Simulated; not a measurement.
# CaC₂: what symmetry allows forces and stress to be

```yaml
crystal:
  lattice:
    - [-1.84661, 2.19499, 2.67822]
    - [1.93194, -2.26971, 2.80667]
    - [2.08800, 2.45693, -2.74634]
  atoms:
    - { symbol: Ca, position: [0.00000, 0.00000, 0.00000] }
    - { symbol: C, position: [0.36373, 0.48111, 0.84747] }
    - { symbol: C, position: [0.63627, 0.51889, 0.15253] }
```

These are results of DFT PBEsol, scalar-relativistic, plane waves, PAW, not measurements.

Settings: cutoff 420 eV, Γ-centred mesh 10×10×10 on the computed 3-atom cell, Gaussian smearing of 0.02 eV; no spin polarisation.

This distorted cell has space group P-1, with 2 operations.

Question: Without a calculation: in which directions can each atom feel a force?

Answer: A force must be left unchanged by every operation that keeps its atom in place, so it lies in the space that those operations leave fixed. Atoms that the group maps onto each other feel forces of one size.
```
atom site symmetry operations at the site equivalent to atom allowed force (Cartesian)
 Ca1             -1                       2                   1                       none
  C2              1                       1                   2              any direction
  C3              1                       1                   2              any direction
```

That leaves 3 independent force components of 9. A relaxation in this cell that keeps the symmetry moves the atoms in these directions alone.

Question: And the stress tensor?

Answer: It must be invariant under the point group, which leaves 6 independent components.

Question: Do the computed values obey this?

Answer: Yes. Forces (eV/Å):
```
Ca1  0.000  0.000  0.000
C2  -0.038  1.509  0.060
C3   0.038 -1.509 -0.060
```

Stress (GPa, compression positive, xx yy zz yz xz xy): -5.75 -4.78 -4.36 0.70 -1.05 -3.38. The program imposes the same operations on density, forces and stress, so this confirms the analysis and is no independent test of the calculation.

Cost: the PBEsol single point behind this (3 atoms in its input) took 31 s (wall time) on one thread (processor not recorded). Command: `dft run input.yaml --threads 1 --pin off --max-ram 1331MiB --backend cpu --events-out ev --progress --plain --runs-dir out`. The program was a development build.
